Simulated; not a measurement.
input.yaml

```yaml
crystal:
  lattice:
    - [1.4324723713, 0.8370792866, 4.3334704839]
    - [-1.4577493529, 0.8447076012, 4.3404826654]
    - [-0.0060321765, -1.6638397972, 4.3334955552]
  atoms:
    - { symbol: Li, position: [0.0018299823, -0.0018714906, 0.0026476021] }
    - { symbol: H, position: [0.4944295893, 0.5091264136, 0.4931943953] }
    - { symbol: F, position: [0.4104256619, 0.4065674047, 0.4278362127] }
    - { symbol: F, position: [0.5933147665, 0.5861776724, 0.57632179] }
basis:
  ecutwfc: 420
kpoints:
  mp_grid: { grid: [9, 9, 9] }
hamiltonian:
  xc: pbe
scf:
  occupations: { method: gaussian, width: 0.02 }
output:
  forces: true
  stress: true
  eigenvalues: true
```

It can be run as
```bash
dft run input.yaml --threads 1 --pin off --backend cpu --events-out ev --progress --plain --runs-dir out  # memory cap (--max-ram) not shown
```

Level of theory: DFT PBE, scalar-relativistic, plane waves, PAW.

Part of what the program printed, abridged (final results; tables in files aren't shown):

```
SCF 1 converged in 6 iterations: F = -1840.909795 eV  dr2 = 3.74e-8
SCF converged after 6 iterations
Free energy (F): -1840.909795 eV
Harris-Foulkes:  -1840.909795 eV  (|F-HF|=2.03e-8)
Internal energy: -1840.909795 eV  (E = F + TS)
E sigma→0 (E₀):  -1840.909795 eV
Fermi energy:    3.935187 eV
--- Per-component energies (eV) ---
  E_band       = -192.434116
  E_kinetic    = 452.200204
  E_local      = -1333.677441  (includes V_loc(G=0)·N_el)
  E_nonlocal   = 115.865662
  E_hartree    = 475.642891
  E_xc         = -180.480032
  E_vxc        = -231.558560  (∫ρ·V_xc dr)
  E_paw        = -423.525942  (= ΣΔE_a)
  E_vpaw       = -146.550297  (= ΣTr[D̂ρ^β])
  E_aug_tail   = 0.003456  (compensation charges beyond the density's cutoff)
  E_ewald      = -946.938594
  E_smearing   =  0.000000  (= −TS)
--- Forces (eV/Å), atoms counted from 1 ---
  atom   1  Li     0.00477527    -0.00439764    -0.11733570
  atom   2  H      0.11123634    -0.07061255     0.28037372
  atom   3  F     -0.04210593     0.06148725    -0.98798042
  atom   4  F     -0.07390160     0.01351669     0.82483686
--- Stress (GPa, compression-positive) ---
        5.925133       0.163015       0.139083
        0.163015       6.057569       0.833828
        0.139083       0.833823      15.302580
  P = ⅓ Tr σ = 9.0951 GPa (90.951 kbar)
--- Band table (eV; the first three rows and the last of 365) ---
  k-point 0: bands = ["-40.9414", "-21.8411", "-20.1733", "-6.4988", "-0.9831", "-0.9337", "-0.7380", "-0.5841", "-0.5765", "8.2708", "12.9579", "16.9653", "18.7953"]
  k-point 1: bands = ["-40.9373", "-21.8026", "-20.1509", "-6.4433", "-1.2900", "-0.9861", "-0.8465", "-0.6847", "-0.6246", "8.6627", "13.3715", "16.7736", "18.6598"]
  k-point 2: bands = ["-40.9267", "-21.7028", "-20.0942", "-6.3036", "-1.9881", "-1.2568", "-1.0989", "-0.7948", "-0.7436", "9.6121", "14.4015", "16.2133", "18.2789"]
  k-point 364: bands = ["-40.9070", "-21.4652", "-20.0316", "-5.8693", "-3.0520", "-2.0994", "-1.3835", "-1.0678", "-0.9719", "11.6635", "14.1177", "16.1459", "17.7169"]
```

The run converged.

Run time: the PBE single point behind this (4 atoms in its input) took 8.1 s (wall time) on one thread (processor not recorded). The program was a development build.
